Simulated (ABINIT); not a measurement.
A run of ABINIT 10.8.3 (patched build):

The input run.abi:

```
# Pseudopotentials
pp_dirpath "./"
pseudos "Si.upf"

# Structure
acell 3.8492788627 3.8492788627 3.8492788627 Angstrom
rprim
     0.0000000000     0.7071067812     0.7071067812
     0.7071067812     0.0000000000     0.7071067812
     0.7071067812     0.7071067812     0.0000000000
ntypat 1
znucl 14
natom 2
typat 1 1
xcart
     5.1435532945     5.1435532945     5.1435532945
     7.7153299417     7.7153299417     7.7153299417

# Plane-wave basis
ecut 380.959407 eV

# k points
kptopt 1
ngkpt 6 6 6
nshiftk 1
shiftk 0.0 0.0 0.0

# Exchange and correlation
ixc 11

# Bands and occupations
nband 8
occopt 3
tsmear 0.05 eV

# SCF cycle
nstep 100
tolvrs 1.0e-10

# Output
iomode 3
prtwf 0
prtden 0
prteig 0
prtebands 0
enunit 1
```

Potentials or basis: PseudoDojo NC SR PBE v0.4.1 standard.

The run is started by

```sh
$ abinit run.abi > log 2>&1
```

Hardware: 1 thread of Arm Neoverse V2 (shared host).

Task: How long does it take, and how much memory?

Result: It took 2.1 s on 1 thread of Arm Neoverse V2, on a shared host, peak memory 0.1 GiB. Counts: scf iterations 7, mpi ranks 1, k points 16, bands 8, plane waves 692.
